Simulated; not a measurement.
TiH₂: levels along high-symmetry lines

```
CELL_PARAMETERS angstrom
-1.59650 1.59650 2.13350
1.59650 -1.59650 2.13350
1.59650 1.59650 -2.13350
ATOMIC_POSITIONS crystal
Ti 0.00000 0.00000 0.00000
H 0.75000 0.25000 0.50000
H 0.25000 0.75000 0.50000
```

Atom numbers follow the list: Ti1, H2, H3.

The cell is COD entry 2310984, as deposited and not checked against the literature; nothing was relaxed.

All numbers below come from DFT, PBE, all-electron LAPW, scalar-relativistic.

Sampling and basis: a Γ-centred 14×14×16 k mesh, Fermi–Dirac smearing of 0.03 eV, basis error target 0.5 meV/atom, no spin polarisation; this mesh doesn't keep the crystal's whole symmetry, which leaves small spurious terms.

Points in fractions of the reciprocal vectors of this cell: Γ (0, 0, 0), X (0, 0, 0.5), P (0.25, 0.25, 0.25), N (0, 0.5, 0), M (0.5, 0.5, -0.5), S (0.39, 0.61, -0.39), S0 (-0.39, 0.39, 0.39). The path joins them by straight lines in the order Γ–X–P–N–Γ–M–S–S0–Γ; legs that retrace an earlier one aren't tabulated. Energies are in eV from the Fermi level.

(1) Metal or insulator at this level of theory?

(2) Tabulate bands 8 to 12, counted from the lowest band of the run, along the path.

## Answers

(1) No gap opens: metallic or semimetallic.

(2) 
```csv
k (1/Å),point,band 8,band 9,band 10,band 11,band 12
0.00,Γ,-10.53,-0.35,-0.35,-0.07,0.50
0.35,,-10.04,-2.39,-0.07,0.14,0.90
0.70,,-8.68,-4.22,-0.30,0.72,0.77
1.04,,-6.80,-5.37,-1.90,1.67,1.84
1.39,X,-5.76,-5.49,-3.01,2.23,2.35
1.58,,-5.75,-5.51,-2.90,2.22,2.23
1.76,,-5.74,-5.56,-2.59,1.85,2.23
1.94,,-5.71,-5.62,-2.20,1.37,2.23
2.13,P,-5.67,-5.67,-2.01,1.13,2.23
2.37,,-5.95,-5.60,-1.81,1.08,2.03
2.62,,-6.55,-5.44,-1.29,0.67,2.03
2.87,,-7.09,-5.26,-0.67,0.23,2.14
3.11,N,-7.29,-5.18,-0.37,0.07,2.17
3.42,,-7.91,-4.80,-0.27,0.15,1.92
3.73,,-9.14,-3.74,-0.11,0.20,1.39
4.03,,-10.15,-2.08,-0.22,-0.02,1.21
4.34,Γ,-10.53,-0.35,-0.35,-0.07,0.50
4.71,,-9.98,-2.47,-0.12,-0.12,1.32
5.08,,-8.47,-4.54,0.15,0.57,0.57
5.44,,-6.35,-5.82,-1.56,1.66,1.66
5.81,M,-6.26,-4.73,-2.93,2.34,2.40
5.92,,-6.25,-4.74,-2.90,2.27,2.38
6.03,,-6.23,-4.79,-2.78,2.09,2.32
6.14,,-6.21,-4.86,-2.61,1.83,2.22
6.25,S,-6.22,-4.94,-2.38,1.56,2.09
6.71,,-6.69,-5.32,-1.02,0.27,2.21
7.17,,-7.29,-5.18,-0.37,0.07,2.17
7.63,,-6.69,-5.32,-1.02,0.27,2.21
8.09,S0,-6.22,-4.94,-2.38,1.56,2.09
8.47,,-6.86,-4.96,-1.38,0.80,1.39
8.85,,-8.45,-4.23,-0.31,0.55,0.67
9.24,,-9.94,-2.54,-0.11,0.10,1.01
9.62,Γ,-10.53,-0.35,-0.35,-0.07,0.50
```

Timing: the run behind this (3 atoms in its input) needed 80 s (wall time) on one thread (processor not recorded). The program was a development build.
